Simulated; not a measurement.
TaCuN2: the effect of functional

The system is TaCuN2.

```
CELL_PARAMETERS angstrom
1.54681 0.89305 5.73411
-1.54681 0.89305 5.73411
0.00000 -1.78610 5.73411
ATOMIC_POSITIONS crystal
Ta 0.50000 0.50000 0.50000
Cu 0.00000 0.00000 0.00000
N 0.88100 0.88100 0.88100
N 0.11900 0.11900 0.11900
```

The cell isn't the ideal one: volume scaled by 0.96.

Alike in all runs:

```yaml
Program: an electronic-structure code
Task: single point
Potentials_or_basis: built-in PAW
k_mesh: 10 × 10 × 10
Occupations: fermi-dirac, width 0.05 eV
Spin: no spin polarisation
```

| functional | cutoff | gap on the mesh (eV) | pressure (GPa) | largest force (eV/Å) |
| --- | --- | --- | --- | --- |
| LDA | 420 eV (not typed: the program's choice for these potentials) | 0.92 | 24.2 | 7.23 |
| PBEsol | 420 eV (not typed: the program's choice for these potentials) | 0.94 | 29.6 | 7.33 |
| r2SCAN | 500 eV (not typed: the program's choice for these potentials) | ? | ? | ? |

Question: What does the run with functional r2SCAN give?

Answer: gap on the mesh 1.32 eV; pressure 33.5 GPa; largest force 7.66 eV/Å.

Caveats: spin-orbit coupling is left out, which moves the levels of the heavy elements; the PAW data sets come from PBE, with cores solved anew for the run's functional, which leaves a small shift of forces and pressure; forces of over 1 eV/Å show positions far from the minimum, so gaps and moduli don't describe the material at rest.

A k mesh can miss the band edges.

Runs at the PBE level aren't shown here.

Wall-clock times with 4 atoms in the input: LDA single point, 6.4 s on 2 threads of Arm Neoverse N1; PBEsol single point, 8.2 s on 2 threads of Arm Neoverse N1; r2SCAN single point, 11 s on 2 threads of Intel Xeon at 2.7 GHz. Launch command: `dft run input.yaml --threads 2 --pin off --max-ram 5632MiB --backend cpu --events-out ev --progress --plain --runs-dir out`. The times give a sense of scale, and aren't a controlled comparison. The hosts were shared, and the program was a development build.
